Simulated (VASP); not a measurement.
CaGa2 in VASP: convergence with k mesh

Crystal: CaGa2.

```xyz
3
Lattice="4.2389 0.0000 0.0000 -2.1194 3.6710 0.0000 0.0000 0.0000 4.4164" Properties=species:S:1:pos:R:3 pbc="T T T"
Ga    2.1194    1.2237    2.2082
Ga    0.0000    2.4473    2.2082
Ca    0.0000    0.0000    0.0000
```

The cell comes from a database or a generator and needn't be the stable form of this composition.

```yaml
Program: VASP 6.6.1
Task: single point
Functional: PBE
Potentials_or_basis: VASP PAW PBE potentials, release 64 (Ga_d_GW, Ca_sv_GW)
Cutoff: 600 eV
k_mesh: 2 × 2 × 2
Occupations: methfessel-paxton, width 0.1 eV
Spin: no spin polarisation
```

These are the settings of the first run; the series varies k mesh, with any setting tied to it.

Hardware: 1 thread of Intel(R) Xeon(R) Platinum 8559C (Emerald Rapids), with other jobs on the host.

```csv
k mesh,"energy less the tightest run, at zero smearing (meV/atom)",pressure (GPa),SCF cycles,CPU time (s),peak memory (GiB)
2 × 2 × 2,449.45,-0.69,14,13,0.2
3 × 3 × 2,179.83,0.22,13,20,0.19
3 × 3 × 3,138.50,0.36,16,19,0.2
4 × 4 × 4,38.05,0.48,14,15,0.2
5 × 5 × 5,13.05,0.73,13,32,0.2
7 × 7 × 6,2.34,0.91,13,67,0.23
8 × 8 × 7,-1.81,0.91,13,80,0.24
10 × 10 × 8,-2.86,0.94,13,130,0.3
12 × 12 × 10,0.00,1.04,13,200,0.38
```

Not settled before the last step: the energy (to 1 meV/atom), the pressure (to 0.1 GPa). Meshes of other sizes hit other points, so gaps and Fermi surfaces needn't settle smoothly. The tightest run that finished is the yardstick and may itself not be fully converged.
